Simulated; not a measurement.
## A series in volume per atom on LaTe

Results calculated with an electronic-structure code, not measured. Periodic Kohn-Sham DFT of a crystal at fixed atoms; pressure and stress are positive in compression; the energy is the free energy less that of spherical unpolarised free atoms; site moments are those in the method's own spheres, positive along +z.

Cell of the first row (space group Fm-3m, No. 225):
```
cell vectors (Å)
   0.0000     3.1460     3.1460
   3.1460     0.0000     3.1460
   3.1460     3.1460     0.0000
atoms (fractions of the cell vectors)
La  0.00000  0.00000  0.00000
Te  0.50000  0.50000  0.50000
```

Settings of every row: method all-electron LAPW; functional PBE; relativity scalar; k mesh 10x10x10; filling fermi-dirac; smearing width 0.08 eV; basis error target 1 meV/atom; nucleus gaussian.

Atom start moment: 0 on all atoms.

Limits: no spin-orbit coupling on heavy atoms.

| row | volume per atom (Å³) | pressure (GPa) | energy less free atoms (eV/atom) |
| --- | --- | --- | --- |
| 1 | 31.137 | 6.251 | -5.5311 |
| 2 | 32.445 | 3.176 | -5.5691 |
| 3 | 33.107 | 1.851 | -5.5795 |
| 4 | 33.769 | ? | ? |
| 5 | 35.094 | -1.364 | -5.5814 |

Question: what pressure and energy less free atoms should row 4 give?

Worked fit of pressure. Take u = (V_r/V)^(2/3) − 1 with V_r = 32.776 Å³ an atom, which is twice the finite (Eulerian) strain; such expansions in the strain, on which the Birch-Murnaghan equation of state is built, carry the rest volume and the bulk modulus. The shown rows have u = 0.03479, 0.00679, -0.00668, -0.04453. Least squares give pressure = 2.496 + 98.604 × u + 267.82 × u² GPa; a straight line predicts inner rows, each left out in turn, worse (root mean square 0.27 against 0.0037 GPa). The rows lie off it by 0.000, -0.002, 0.002, 0.000. The pressure vanishes at u = -0.0273, or V = 34.17 Å³ an atom, and there the bulk modulus at fixed shape and fractions is B = −V dP/dV = (2/3)(1 + u) dP/du = 54.4 GPa. The withheld row has u = -0.0197, so the fit gives 2.496 + 98.604 × (-0.0197) + 267.82 × (-0.0197)² = 0.657 GPa.

The calculation gave 0.662 GPa. The fit lies 0.005 GPa (0.066 % of the column's range) below it; its largest miss of a shown row is 0.002 GPa.

Worked fit of energy less free atoms. Take u = (V_r/V)^(2/3) − 1 with V_r = 32.776 Å³ an atom, which is twice the finite (Eulerian) strain; such expansions in the strain, on which the Birch-Murnaghan equation of state is built, carry the rest volume and the bulk modulus. The shown rows have u = 0.03479, 0.00679, -0.00668, -0.04453. Least squares give energy less free atoms = −5.57498 + 0.7713 × u + 14.084 × u² eV/atom; a straight line predicts inner rows, each left out in turn, worse (root mean square 0.014 against 1.1e-05 eV/atom). All shown rows lie on it to the printed digit. Its lowest point lies at u = -0.0274, or V = 34.17 Å³ an atom, and the curvature there gives the bulk modulus at fixed shape and fractions, B = (4/9)(1 + u)² E″(u)/V = 55.5 GPa. The withheld row has u = -0.0197, so the fit gives −5.57498 + 0.7713 × (-0.0197) + 14.084 × (-0.0197)² = -5.5847 eV/atom.

The calculation gave -5.5846 eV/atom. The fit lies 0.0001 eV/atom (0.19 % of the column's range) below it, one unit of the last digit.

Run times: 5 timed runs behind this (inputs of 2 atoms) took 17 to 23 s of wall time each (median 17 s), on one thread (processor not recorded). Launch command: `dft run input.yaml --threads 1 --pin off --max-ram 2048MiB --backend cpu --events-out ev --progress --plain --runs-dir out`. The program was a development build.
